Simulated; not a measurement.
SrCd (Pm-3m)

Method: DFT PBE, scalar-relativistic, plane waves, PAW.

Settings: cutoff 420 eV, Γ-centred mesh 10×10×10 on the computed 2-atom cell, Gaussian smearing of 0.10 eV; no spin polarisation.

The structure is relaxed at this level of theory with its symmetry kept. Whether it is the stable form of this composition wasn't checked.

```
CELL_PARAMETERS angstrom
4.07215 0.00000 0.00000
0.00000 4.07215 0.00000
0.00000 0.00000 4.07215
ATOMIC_POSITIONS crystal
Sr 0.50000 0.50000 0.50000
Cd 0.00000 0.00000 0.00000
```

Q: Formation energy from the elements' standard states (uncorrected)?

A: -0.338 eV/atom.

Q: Density of states at the Fermi level?

A: 1.51 states/eV per cell.

Q: Bader charges (e)?

A: Sr (1 in the cell) 1.17, Cd (1 in the cell) -1.17.

Cost: 1 run of about 0.31 core-minutes, on Arm Neoverse V1 (shared hosts).